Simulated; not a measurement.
**Non-collinear states of FeNiPt2 (P4/mmm)**

```yaml
crystal:
  lattice:
    - [3.85791, 0.00000, 0.00000]
    - [0.00000, 3.85791, 0.00000]
    - [0.00000, 0.00000, 3.63963]
  atoms:
    - { symbol: Fe, position: [0.00000, 0.00000, 0.00000] }
    - { symbol: Ni, position: [0.50000, 0.50000, 0.00000] }
    - { symbol: Pt, position: [0.50000, 0.00000, 0.50000] }
    - { symbol: Pt, position: [0.00000, 0.50000, 0.50000] }
```

Geometry: a structure from the Materials Project; nothing is relaxed.

Settings: PBE, 8×8×8 k mesh, Fermi–Dirac smearing of 0.03 eV. PAW means the program on its default frozen-core files. Site moments are integrated in spheres about the atoms. Start moments (μB): Fe1 3.2, Ni2 0.8, Pt3 0.4, Pt4 0.4.

The runs use spinors without spin–orbit coupling, and in-plane angles count from x. Energies count from the run that starts parallel.

```tsv
state	ΔF PAW (meV/atom)	largest moment, PAW (μB)	size of M, PAW (μB/cell)	directions kept
parallel moments on spinors	0.0	3.21	4.82	yes
four moments towards the corners of a tetrahedron	0.0	3.21	4.82	no
in-plane start at Fe1 0°, Ni2 90°, Pt3 270°, Pt4 180°	0.0	3.21	4.82	no
start Fe1↑ Ni2↓ Pt3↑ Pt4↑ on spinors	0.0	3.21	4.82	no
```

For the state «in-plane start at Fe1 0°, Ni2 90°, Pt3 270°, Pt4 180°», by PAW: Site moments (μB): Fe1 (3.20, 0.16, 0.00); Ni2 (0.85, 0.04, 0.00); Pt3 (0.42, 0.02, 0.00); Pt4 (0.42, 0.02, 0.00). Cell moment 4.82 μB.

Energy differences of a meV or two per atom are within the error of mesh and smearing.

The runs typed with the search for lower states off end where their start leads. Spin–orbit coupling is left out although heavy atoms are present. None of this fixes the real material's magnetic order: only patterns that fit the cell were computed, at zero temperature, with a functional that can overstate moments.

Timing: 4 timed runs behind this (inputs of 4 atoms) took 89 s to 3.3 min of wall time each, on 2 threads of Arm Neoverse V1. Launch command: `dft run input.yaml --threads 2 --pin off --max-ram 6144MiB --backend cpu --events-out ev --progress --plain --runs-dir out`. The hosts were shared, so the times are rough. The program was a development build.
